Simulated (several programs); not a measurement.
Many methods on one cell: BaBrF (P4/nmm)

A 6-atom cell of BaBrF started from a crystallographic database, relaxed with r2SCAN in the unnamed code, was computed with several methods. It is tetragonal, P4/nmm (No. 129); a = 4.523 Å, c = 7.478 Å in the conventional setting, 25.50 Å³ an atom. Ba is surrounded by 4 F at 2.67 Å and 5 Br at 3.41–3.44 Å; Br is surrounded by 5 Ba at 3.41–3.44 Å and 4 F at 3.45 Å; F is surrounded by 4 Ba at 2.67 Å and 4 Br at 3.45 Å. The values are computed, spin-unpolarised, and not measurements.

```
CELL_PARAMETERS angstrom
4.52324 0.00000 0.00000
0.00000 4.52324 0.00000
0.00000 0.00000 7.47822
ATOMIC_POSITIONS crystal
Ba 0.50000 0.00000 0.19027
Ba 0.00000 0.50000 0.80973
Br 0.50000 0.00000 0.65074
Br 0.00000 0.50000 0.34926
F 0.00000 0.00000 0.00000
F 0.50000 0.50000 0.00000
```

Gaps and times are for a single point on this cell; volume and bulk modulus come from each method's own relaxation or energy curve at fixed shape, which is too stiff where a cell has free coordinates or axes. Times are rough, from shared hosts (AMD EPYC 7R13 Processor; Arm Neoverse V2; NVIDIA H100 80GB HBM3), and each method has its own mesh and cell size. A double dagger marks a value from a curve with shape and coordinates held. PM6 (MOPAC), PM7 (MOPAC), GFN2-xTB (tblite) treat a cluster of cells at its zone centre, which samples few k points: where these miss a band edge, the gap comes out too large for that reason alone. Gaps from k meshes are read at a limited set of points (mesh, symmetry points, PBE's band edges), so each method's own least gap may be somewhat smaller. xTB and the PM methods were fitted mostly to molecules, and can miss a solid's gap by electronvolts. Minimal bases can be far off for gaps. PBE/DZVP lies far from plane-wave PBE here, an effect of basis or sampling. Times of the plane-wave rungs are withheld (a dash), since they come from other jobs, hosts and meshes; the meshes of hybrids and Hartree-Fock don't converge their gaps to the digits shown. GLLB-SC's gap includes the derivative discontinuity. d marks a direct gap, i an indirect one (no mark: not told apart), a dash a value that wasn't computed or didn't pass its checks.

```
                          method              kind  gap (eV)  own volume (Å³/atom)  bulk modulus (GPa)  atoms computed  processor time
                          PBEsol         semilocal         –                 24.45                   –               6               –
light PBE (260 eV, its own mesh)  light plane-wave    4.89 d                     –                   –               6           1.6 s
                     PM7 (MOPAC)    semi-empirical      3.60                     –                   –         cluster               –
               GFN2-xTB (tblite)     tight binding      3.47                     –                   –         cluster               –
                         PBE+SOC         semilocal    4.71 d                     –                   –               6               –
                             LDA         semilocal    4.65 d                 23.37                   –               6               –
                     PM6 (MOPAC)    semi-empirical      2.68                     –                   –         cluster               –
                             PBE         semilocal    4.89 d                 26.11                 40‡               6               –
                  PBE/SZV (CP2K)       small basis    3.98 d                     –                   –               6               –
                 PBE/DZVP (CP2K)       small basis    5.43 d                26.74‡                 40‡               6               –
                          r2SCAN         semilocal    5.40 d                 25.50                 46‡               6               –
                           HSE06            hybrid    6.09 d                     –                   –               6               –
                            PBE0            hybrid    6.81 d                     –                   –               6               –
                        DDH-PBE0            hybrid    7.26 d                     –                   –               6               –
                    Hartree-Fock    exact exchange   12.85 d                     –                   –               6               –
                  GLLB-SC (GPAW)   model potential      8.39                     –                   –               6               –
```

Against HSE06 (6.09 eV) the nearest gap at the points sampled is that of PBE/DZVP (CP2K) (-0.66 eV) and the farthest that of Hartree-Fock (+6.76 eV). HSE06 is only a yardstick of convenience: for gaps this wide it usually falls short of measured ones, so a larger value can be the better one.

Volumes against r2SCAN's: PBEsol -4.1 %, LDA -8.4 %, PBE +2.4 %.

Runs without a result: GFN1-xTB (tblite) (single point).

Only the rows marked +SOC include spin-orbit coupling.
